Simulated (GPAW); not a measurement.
# TlBr (Fm-3m) in GPAW: electron localisation function with BLYP

Aim: the electron localisation function of TlBr with BLYP.

Everything below comes from runs of GPAW 26.7.0. Logs are shortened: lines on timing, memory, paths and dates and some standing lists are left out, and cuts for length are marked. The log counts tension as positive stress, the text compression.

**1. The cell of the first run**

It takes space group Fm-3m (No. 225, cubic). The conventional cell has a = 7.003 Å, b = 7.003 Å, c = 7.003 Å, α = 90.00°, β = 90.00°, γ = 90.00°. Around Tl (site symmetry m-3m) lie 6 Br at 3.50 Å. Around Br (site symmetry m-3m) lie 6 Tl at 3.50 Å.

The cell comes from a database or a generator and needn't be the stable form of this composition.

**2. Electron localisation function, BLYP (volume scaled by 1.15)**

run.py

```python
from ase.dft.bandgap import bandgap
from ase.io import read, write
from ase.units import Bohr, GPa
from gpaw import GPAW, PW, setup_paths
from gpaw.elf import elf_from_dft_calculation

setup_paths.insert(0, '.')

atoms = read('TlBr.xyz')

calc = GPAW(mode=PW(600),
            xc='BLYP',
            kpts={'size': (4, 4, 4), 'gamma': True},
            occupations={'name': 'methfessel-paxton', 'order': 0, 'width': 0.1},
            nbands=62,
            convergence={'density': 1e-05, 'energy': 1e-05},
            eigensolver='davidson',
            maxiter=150,
            txt='gpaw.txt')
atoms.calc = calc
energy = atoms.get_potential_energy()
forces = atoms.get_forces()
stress = atoms.get_stress()
calc.write('gs.gpw')
write('result.traj', atoms)
print(f'Energy: {energy:.6f} eV')
print('Forces (eV/A):')
print(forces.round(4))
print('Stress (GPa):', (stress / GPa).round(3))
print('Fermi level:', round(calc.get_fermi_level(), 4), 'eV')
print(f'Gap: {bandgap(calc)[0]:.4f} eV, direct: {bandgap(calc, direct=True)[0]:.4f} eV')

# fields on the real-space grid
write('density.cube', atoms, data=calc.get_pseudo_density() * Bohr**3)
write('potential.cube', atoms, data=calc.get_electrostatic_potential())
write('elf.cube', atoms, data=elf_from_dft_calculation(calc).data)
```

TlBr.xyz

```xyz
8
Lattice="7.0028444800 0.0000000000 0.0000000000 0.0000000000 7.0028444800 0.0000000000 0.0000000000 0.0000000000 7.0028444800" Properties=species:S:1:pos:R:3 pbc="T T T"
Tl     0.0000000000      0.0000000000      0.0000000000
Tl     0.0000000000      3.5014222400      3.5014222400
Tl     3.5014222400      0.0000000000      3.5014222400
Tl     3.5014222400      3.5014222400      0.0000000000
Br     3.5014222400      0.0000000000      0.0000000000
Br     0.0000000000      3.5014222400      0.0000000000
Br     0.0000000000      0.0000000000      3.5014222400
Br     3.5014222400      3.5014222400      3.5014222400
```

Potentials or basis: PAW data sets generated in the run's folder for this functional, pw.

On the command line:

```sh
> gpaw-setup -f BLYP Br Tl
> OMP_NUM_THREADS=1 python run.py
```

gpaw.txt:

```text
__  _  _
 | _ |_)|_||  |
 |__||  | ||/\| - 26.7.0

Input parameters:
  mode=PW(ecut=600.0),
  convergence={'density': 1e-05, 'energy': 1e-05},
  eigensolver=Davidson(niter=2),
  kpts=MonkhorstPack(size=(4, 4, 4), gamma=True),
  maxiter=150,
  nbands=62,
  occupations=Occupations(name='methfessel-paxton', order=0, width=0.1),
  xc=XC(name='BLYP')

Diagonalizing LCAO Hamiltonian
Converting LCAO to pw mode
     .----------------.
    /|                |
   / |                |
  /  |                |
 *   |                |
 |   |                |
 |   |                |
 | Tl|     Br         |
 |   |                |
 Br  .---Tl-----------.
 |  /                /
 | Br      Tl       /
 |/                /
 Tl------Br-------*

Atoms  # Å, Bohr magnetons
|   | symbol |        x |        y |        z |    initial magnetic moments |
|---|--------|----------|----------|----------|-----------------------------|
| 0 |     Tl | 0.000000 | 0.000000 | 0.000000 | ( 0.0000,  0.0000,  0.0000) |
| 1 |     Tl | 0.000000 | 3.501422 | 3.501422 | ( 0.0000,  0.0000,  0.0000) |
| 2 |     Tl | 3.501422 | 0.000000 | 3.501422 | ( 0.0000,  0.0000,  0.0000) |
| 3 |     Tl | 3.501422 | 3.501422 | 0.000000 | ( 0.0000,  0.0000,  0.0000) |
| 4 |     Br | 3.501422 | 0.000000 | 0.000000 | ( 0.0000,  0.0000,  0.0000) |
| 5 |     Br | 0.000000 | 3.501422 | 0.000000 | ( 0.0000,  0.0000,  0.0000) |
| 6 |     Br | 0.000000 | 0.000000 | 3.501422 | ( 0.0000,  0.0000,  0.0000) |
| 7 |     Br | 3.501422 | 3.501422 | 3.501422 | ( 0.0000,  0.0000,  0.0000) |

Unit cell  # Å
| periodic |        x |        y |        z |  lengths |    angles |
|----------|----------|----------|----------|----------|-----------|
|      yes | 7.002844 | 0.000000 | 0.000000 | 7.002844 | 90.000000 |
|      yes | 0.000000 | 7.002844 | 0.000000 | 7.002844 | 90.000000 |
|      yes | 0.000000 | 0.000000 | 7.002844 | 7.002844 | 90.000000 |

Number of symmetries: 48
Symmetry operations  # r_c * U_cc + t_c -> r_c
|    | kind |            matrix            |
|----|------|------------------------------|
|  0 |  E   |  1, 0, 0,  0, 1, 0,  0, 0, 1 |
|  1 |  σ   |  1, 0, 0,  0, 1, 0,  0, 0,-1 |
|  2 |  σ   |  1, 0, 0,  0, 0, 1,  0, 1, 0 |
|  3 |  C4  |  1, 0, 0,  0, 0, 1,  0,-1, 0 |
|  4 |  C4  |  1, 0, 0,  0, 0,-1,  0, 1, 0 |
|  5 |  σ   |  1, 0, 0,  0, 0,-1,  0,-1, 0 |
|  6 |  σ   |  1, 0, 0,  0,-1, 0,  0, 0, 1 |
|  7 |  C2  |  1, 0, 0,  0,-1, 0,  0, 0,-1 |
|  8 |  σ   |  0, 1, 0,  1, 0, 0,  0, 0, 1 |
|  9 |  C2  |  0, 1, 0,  1, 0, 0,  0, 0,-1 |
| 10 |  C3  |  0, 1, 0,  0, 0, 1,  1, 0, 0 |
| 11 |  S6  |  0, 1, 0,  0, 0, 1, -1, 0, 0 |
| 12 |  S6  |  0, 1, 0,  0, 0,-1,  1, 0, 0 |
| 13 |  C3  |  0, 1, 0,  0, 0,-1, -1, 0, 0 |
| 14 |  C4  |  0, 1, 0, -1, 0, 0,  0, 0, 1 |
| 15 |  S4  |  0, 1, 0, -1, 0, 0,  0, 0,-1 |
| 16 |  C3  |  0, 0, 1,  1, 0, 0,  0, 1, 0 |
| 17 |  S6  |  0, 0, 1,  1, 0, 0,  0,-1, 0 |
| 18 |  σ   |  0, 0, 1,  0, 1, 0,  1, 0, 0 |
| 19 |  C4  |  0, 0, 1,  0, 1, 0, -1, 0, 0 |
| 20 |  C2  |  0, 0, 1,  0,-1, 0,  1, 0, 0 |
| 21 |  S4  |  0, 0, 1,  0,-1, 0, -1, 0, 0 |
| 22 |  S6  |  0, 0, 1, -1, 0, 0,  0, 1, 0 |
| 23 |  C3  |  0, 0, 1, -1, 0, 0,  0,-1, 0 |
| 24 |  S6  |  0, 0,-1,  1, 0, 0,  0, 1, 0 |
| 25 |  C3  |  0, 0,-1,  1, 0, 0,  0,-1, 0 |
| 26 |  C4  |  0, 0,-1,  0, 1, 0,  1, 0, 0 |
| 27 |  σ   |  0, 0,-1,  0, 1, 0, -1, 0, 0 |
| 28 |  S4  |  0, 0,-1,  0,-1, 0,  1, 0, 0 |
| 29 |  C2  |  0, 0,-1,  0,-1, 0, -1, 0, 0 |
| 30 |  C3  |  0, 0,-1, -1, 0, 0,  0, 1, 0 |
| 31 |  S6  |  0, 0,-1, -1, 0, 0,  0,-1, 0 |
| 32 |  C4  |  0,-1, 0,  1, 0, 0,  0, 0, 1 |
| 33 |  S4  |  0,-1, 0,  1, 0, 0,  0, 0,-1 |
| 34 |  S6  |  0,-1, 0,  0, 0, 1,  1, 0, 0 |
| 35 |  C3  |  0,-1, 0,  0, 0, 1, -1, 0, 0 |
| 36 |  C3  |  0,-1, 0,  0, 0,-1,  1, 0, 0 |
| 37 |  S6  |  0,-1, 0,  0, 0,-1, -1, 0, 0 |
| 38 |  σ   |  0,-1, 0, -1, 0, 0,  0, 0, 1 |
| 39 |  C2  |  0,-1, 0, -1, 0, 0,  0, 0,-1 |
| 40 |  σ   | -1, 0, 0,  0, 1, 0,  0, 0, 1 |
| 41 |  C2  | -1, 0, 0,  0, 1, 0,  0, 0,-1 |
| 42 |  C2  | -1, 0, 0,  0, 0, 1,  0, 1, 0 |
| 43 |  S4  | -1, 0, 0,  0, 0, 1,  0,-1, 0 |
| 44 |  S4  | -1, 0, 0,  0, 0,-1,  0, 1, 0 |
| 45 |  C2  | -1, 0, 0,  0, 0,-1,  0,-1, 0 |
| 46 |  C2  | -1, 0, 0,  0,-1, 0,  0, 0, 1 |
| 47 |  i   | -1, 0, 0,  0,-1, 0,  0, 0,-1 |

BZ-sampling:
  Number of BZ points: 64
  Number of IBZ points: 10

  Monkhorst-Pack size: [4, 4, 4]
  Monkhorst-Pack shift: [0.125, 0.125, 0.125]

K-points  # in reciprocal-cell coordinates
|   |                                coordinates |     weight |
|---|--------------------------------------------|------------|
| 0 | (  0.00000000,   0.00000000,   0.00000000) | 0.01562500 |
| 1 | (  0.25000000,   0.00000000,   0.00000000) | 0.09375000 |
| 2 | (  0.25000000,   0.25000000,   0.00000000) | 0.18750000 |
| 3 | (  0.25000000,   0.25000000,   0.25000000) | 0.12500000 |
| 4 | (  0.50000000,   0.00000000,   0.00000000) | 0.04687500 |
| 5 | (  0.50000000,   0.25000000,   0.00000000) | 0.18750000 |
| 6 | (  0.50000000,   0.25000000,   0.25000000) | 0.18750000 |
| 7 | (  0.50000000,   0.50000000,   0.00000000) | 0.04687500 |
| 8 | (  0.50000000,   0.50000000,   0.25000000) | 0.09375000 |
| 9 | (  0.50000000,   0.50000000,   0.50000000) | 0.01562500 |

Plane wave coefficients: 11536
Cutoff: 600.0 eV

Spin-components: 1 (collinear spins)
Bands:           62
Projectors:      44
Spin-degeneracy: 2
Datatype:        complex128

Parallelization:
  kpt:    1
  domain: 1
  band:   1

Density:
  Valence electrons: 80.0
  Components: 1
  Grid points: [40 40 40]
  Charge: 0.0  # |e|

Potential:
  Grid points: [40 40 40]

species:
  Tl:
    name:    Thallium
    Z:       81.0
    valence: 13
    core:    68
    charge:  0.0  # [|e|]
    compensation charges:
      type: gauss
      rc: 0.38  # [Å]
      lmax: 2
    cutoffs:
      filter: 2.11  # [Å]
      core: 2.55  # [Å]
    projectors
    | kind |    occ | energy [eV] | rcut [Å] |
    |------|--------|-------------|----------|
    |   6s |  2.000 |      -9.430 |    1.212 |
    |   6p |  1.000 |      -2.357 |    1.270 |
    |   5d | 10.000 |     -15.311 |    1.191 |
    |    s |        |      17.782 |    1.212 |
    |    p |        |      24.855 |    1.270 |
    |    d |        |      11.901 |    1.191 |

    Using partial waves for Tl as LCAO basis

  Br:
    name:    Bromine
    Z:       35.0
    valence: 7
    core:    28
    charge:  0.0  # [|e|]
    compensation charges:
      type: gauss
      rc: 0.35  # [Å]
      lmax: 2
    cutoffs:
      filter: 1.98  # [Å]
      core: 2.38  # [Å]
    projectors
    | kind |    occ | energy [eV] | rcut [Å] |
    |------|--------|-------------|----------|
    |   4s |  2.000 |     -20.017 |    1.111 |
    |   4p |  5.000 |      -7.710 |    1.111 |
    |    s |        |       7.195 |    1.111 |
    |    p |        |      19.501 |    1.111 |
    |    d |        |       0.000 |    1.111 |

    Using partial waves for Br as LCAO basis

Reference energy: -2483950.091501  # eV

eigensolver:
  Davidson
  Converge bands: occupied
  niter=2

density mixing:
  MSR1-Mixer
  Pratt-step length: 0.05
  Maximum mixing coefficient: 0.75
  Old densities: 10
  SVD Regularization: 0.005
  Good broyden scale: 1.0
  Trust region scale: 1.0
  Backstep threshold: 4.0
  History deletion threshold: 6.0
  Fourier metric: weight=20.0, sigma=0.015

occupation numbers:
  Methfessel-Paxton:
    width: 0.1000  # eV
    order: 0

poisson solver:
  ecut: 4800.0  # eV

xc functional:
  name: BLYP with 2 nearest neighbor stencil

convergence criteria:
- Maximum integral of absolute [dens]ity change: 1e-05 electrons / valence electron
- Maximum [total energy] change in last 3 cyles: 1e-05 eV / valence electron
- Maximum integral of absolute [eigenst]ate change: 4e-08 eV^2 / valence electron
maximum number of iterations: 150

SCF iterations
|iter     | |      energy | eigst |  dens |
|---------|-|-------------|-------|-------|
|iter:   1| |  -22.663872 | -1.03 |       |
|iter:   2| |  -22.349744 | -2.44 | -1.25 |
|iter:   3| |  -21.237516 | -1.75 | -1.29 |
|iter:   4| |  -21.234571 | -3.57 | -1.83 |
|iter:   5| |  -21.236232 | -4.08 | -2.19 |
|iter:   6| |  -21.236244 | -5.25 | -3.14 |
|iter:   7| |  -21.236276c| -6.17 | -3.49 |
|iter:   8| |  -21.236279c| -6.87 | -4.15 |
|iter:   9| |  -21.236280c| -7.49c| -5.02c|

Converged in 9 steps
Energy contributions relative to reference atoms: (reference = -2483950.091501)

Energy contributions:
  Kinetic:          42.743515
  Coulomb:         -47.171448
  Zero:              0.350601
  External:          0.000000
  Xc:              -17.158948
  Entropy:          -0.000000
  Spinorbit:         0.000000
  ----------------------------
  Free energy:     -21.236280
  Extrapolated:    -21.236280

dipole moment: (-113.869016, -113.869016, -113.869016)  # |e|*Ang

Fermi level: 2.008
Eigenvalues  # (at kpt = [0.000, 0.000, 0.000])
| band index |      eig [eV] | occ [0-2] |
|------------|---------------|-----------|
|          0 |       -12.159 |     2.000 |
|        ... |               |           |
|         32 |        -0.474 |     2.000 |
|         33 |        -0.474 |     2.000 |
|         34 |        -0.474 |     2.000 |
|         35 |        -0.474 |     2.000 |
|         36 |        -0.474 |     2.000 |
|         37 |        -0.069 |     2.000 |
[... 8 lines left out ...]
|         46 |         6.477 |     0.000 |
|         47 |         6.477 |     0.000 |
|        ... |               |           |
|         61 |        11.027 |     0.000 |

Gap: 2.550 eV
Transition (v -> c):
  (s=0, k=9, n=39, [0.50, 0.50, 0.50]) -> (s=0, k=9, n=40, [0.50, 0.50, 0.50])
No difference between direct/indirect transitions

Forces  # eV/Ang
|        x |        y |        z |
|----------|----------|----------|
| -0.00000 |  0.00000 | -0.00000 |  # Tl   0
|  0.00000 |  0.00000 |  0.00000 |  # Tl   1
|  0.00000 |  0.00000 |  0.00000 |  # Tl   2
|  0.00000 |  0.00000 |  0.00000 |  # Tl   3
| -0.00000 | -0.00000 |  0.00000 |  # Br   4
| -0.00000 | -0.00000 |  0.00000 |  # Br   5
| -0.00000 |  0.00000 |  0.00000 |  # Br   6
|  0.00000 |  0.00000 |  0.00000 |  # Br   7

Stress tensor  # eV/Ang^3
|         x |         y |        z |
|-----------|-----------|----------|
|  0.001745 | -0.000000 | 0.000000 |
| -0.000000 |  0.001745 | 0.000000 |
|  0.000000 |  0.000000 | 0.001745 |

# Writing to gs.gpw (mode='')
```

It took 73 s on 1 thread of Intel Xeon Platinum 8488C (Sapphire Rapids), shared host; peak memory 0.4 GiB.

What came out:

| Item | Value |
| --- | --- |
| Free energy | -21.2363 eV |
| Pressure | -0.3 GPa |
| Band gap on the k mesh | 2.55 eV |

Levels at points of the mesh, in eV from the valence-band top:
| k point | band 36 | band 37 | band 38 | band 39 | band 40 | band 41 | band 42 | band 43 | band 44 | band 45 |
| --- | --- | --- | --- | --- | --- | --- | --- | --- | --- | --- |
| (0.00, 0.00, 0.00) | -1.39 | -1.39 | -0.99 | -0.99 | -0.99 | 4.98 | 4.98 | 4.98 | 5.56 | 5.56 |
| (0.50, 0.00, 0.00) | -1.19 | -0.65 | -0.65 | -0.52 | -0.52 | 3.76 | 3.76 | 3.96 | 3.96 | 4.95 |
| (0.50, 0.50, 0.00) | -0.90 | -0.28 | -0.28 | -0.28 | -0.28 | 3.16 | 3.16 | 3.16 | 3.16 | 4.42 |
| (0.50, 0.50, 0.50) | -0.89 | 0.00 | 0.00 | 0.00 | 0.00 | 2.55 | 2.55 | 2.55 | 2.55 | 4.27 |

Caveat: spin-orbit coupling is left out, which as a rule narrows the gap of such compounds by several tenths of an eV. A k mesh can miss the band edges.
